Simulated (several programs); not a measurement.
Many methods on one cell: Cu₃SbSe₄ (I-42m)

Cu₃SbSe₄ (started from an entry of an open crystallographic database), relaxed with r2SCAN in the unnamed code, was computed with several methods. It is tetragonal, I-42m (No. 121); a = 5.661 Å, c = 11.296 Å in the conventional setting, 22.63 Å³ an atom. Cu is surrounded by 4 Se at 2.41 Å; Cu is surrounded by 4 Se at 2.40 Å; Sb is surrounded by 4 Se at 2.60 Å; Se is surrounded by 3 Cu at 2.40–2.41 Å and 1 Sb at 2.60 Å. No spin polarisation and no zero-point or thermal motion.

```cif
data_structure
_symmetry_space_group_name_H-M 'I-42m'
_symmetry_Int_Tables_number 121
_cell_length_a 5.6613
_cell_length_b 5.6613
_cell_length_c 11.2958
_cell_angle_alpha 90.000
_cell_angle_beta 90.000
_cell_angle_gamma 90.000
_cell_volume 362.03
loop_
_atom_site_label
_atom_site_type_symbol
_atom_site_symmetry_multiplicity
_atom_site_Wyckoff_symbol
_atom_site_fract_x
_atom_site_fract_y
_atom_site_fract_z
_atom_site_occupancy
Cu1 Cu 2 b 0.50000 0.50000 0.00000 1
Cu2 Cu 4 d 0.00000 0.50000 0.25000 1
Sb1 Sb 2 a 0.00000 0.00000 0.00000 1
Se1 Se 8 i 0.23485 0.23485 0.36651 1
```

Gaps and times are for a single point on this cell; volume and bulk modulus come from each method's own relaxation or energy curve at fixed shape, which is too stiff where a cell has free coordinates or axes. Times are rough, from shared hosts (Arm Neoverse V1; Intel Xeon 6975P-C). A double dagger marks a value from a curve with shape and coordinates held. PM6 (MOPAC), PM7 (MOPAC), GFN1-xTB (tblite), GFN2-xTB (tblite) treat a cluster of cells at its zone centre, which samples few k points: where these miss a band edge, the gap comes out too large for that reason alone. Gaps from k meshes are read at a limited set of points (mesh, symmetry points, PBE's band edges), so each method's own least gap may be somewhat smaller. xTB and the PM methods were fitted mostly to molecules, and can miss a solid's gap by electronvolts. Minimal bases can be far off for gaps. Times of the plane-wave ladder aren't listed, since it ran on unlike processors and cards. d marks a direct gap, i an indirect one (no mark: not told apart), a dash a value that wasn't computed or didn't pass its checks.

```csv
method,kind,gap (eV),own volume (Å³/atom),bulk modulus (GPa),atoms computed,processor time
PBEsol,semilocal,–,22.14,–,8,–
GFN1-xTB (tblite),tight binding,0.32,22.69‡,74‡,cluster,–
PM7 (MOPAC),semi-empirical,0.90,–,–,cluster,–
GFN2-xTB (tblite),tight binding,0.38,24.44‡,44‡,cluster,–
light PBE (260 eV and a coarse mesh),light plane-wave,overlap 0.43,–,–,8,8.7 s
LDA,semilocal,overlap 0.56,21.44,–,8,–
PBE/SZV (CP2K),small basis,overlap 0.56,–,–,8,–
PM6 (MOPAC),semi-empirical,2.61,–,–,cluster,–
PBE,semilocal,overlap 0.51,23.41,59‡,8,–
PBE/DZVP (CP2K),small basis,overlap 0.51,23.95‡,57‡,8,–
r2SCAN,semilocal,overlap 0.43,22.63,66‡,8,–
PBE+SOC,semilocal,overlap 0.52,–,–,8,–
PBE0,hybrid,0.54 d,–,–,8,–
```

Volumes against r2SCAN's: PBEsol -2.2 %, LDA -5.2 %, PBE +3.5 %.

With PBE and r2SCAN the bands overlap or touch, or nearly. Semilocal functionals can close a real gap, so this doesn't show a metal; small gaps of other methods may in turn close between the points read or with spin-orbit coupling, and the solid may be a semimetal.

Only the rows marked +SOC include spin-orbit coupling.
